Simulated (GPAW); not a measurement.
Crystal: Ag.

```
CELL_PARAMETERS angstrom
0.00000 2.04275 2.04275
2.04275 0.00000 2.04275
2.04275 2.04275 0.00000
ATOMIC_POSITIONS crystal
Ag 0.00000 0.00000 0.00000
```

* Program: GPAW 26.7.0
* Task: relaxation of cell and atoms
* Functional: LDA
* Potentials or basis: the program's PAW data sets (release 1.2.1) made for this functional
* Cutoff: 600 eV
* Basis: pw
* k mesh: 11 × 11 × 11
* Occupations: fermi-dirac, width 0.05 eV
* Spin: no spin polarisation

At the start: pressure -7.6 GPa; volume 17.05 Å³/atom.

Where does the relaxation end?

Over 4 steps the energy falls by 27.3 meV/atom and the volume is 15.98 Å³/atom (-6.2 %); space group Fm-3m (No. 225, to 0.05 Å).

The path:
| step | energy change (eV) | largest force (eV/Å) | pressure (GPa) | volume (Å³) |
| --- | --- | --- | --- | --- |
| 1 | 0.0000 | 0.0000 | -7.55 | 17.05 |
| 2 | -0.0210 | 0.0000 | -3.91 | 16.47 |
| 3 | -0.0272 | 0.0000 | 0.58 | 15.91 |
| 4 | -0.0273 | 0.0000 | -0.03 | 15.98 |

Final structure:
```cif
data_structure
_symmetry_space_group_name_H-M 'P 1'
_symmetry_Int_Tables_number 1
_cell_length_a 2.8274
_cell_length_b 2.8274
_cell_length_c 2.8274
_cell_angle_alpha 60.000
_cell_angle_beta 60.000
_cell_angle_gamma 60.000
_cell_volume 15.98
loop_
_atom_site_label
_atom_site_type_symbol
_atom_site_fract_x
_atom_site_fract_y
_atom_site_fract_z
_atom_site_occupancy
Ag1 Ag 0.00000 0.00000 0.00000 1
```

Caveat: the real-space grid changes only in steps as the cell moves.

Time and hardware: the LDA cell relaxation behind this needed 32 s (wall time) on one thread of Arm Neoverse V2. The host was shared with other jobs, which can slow a run.
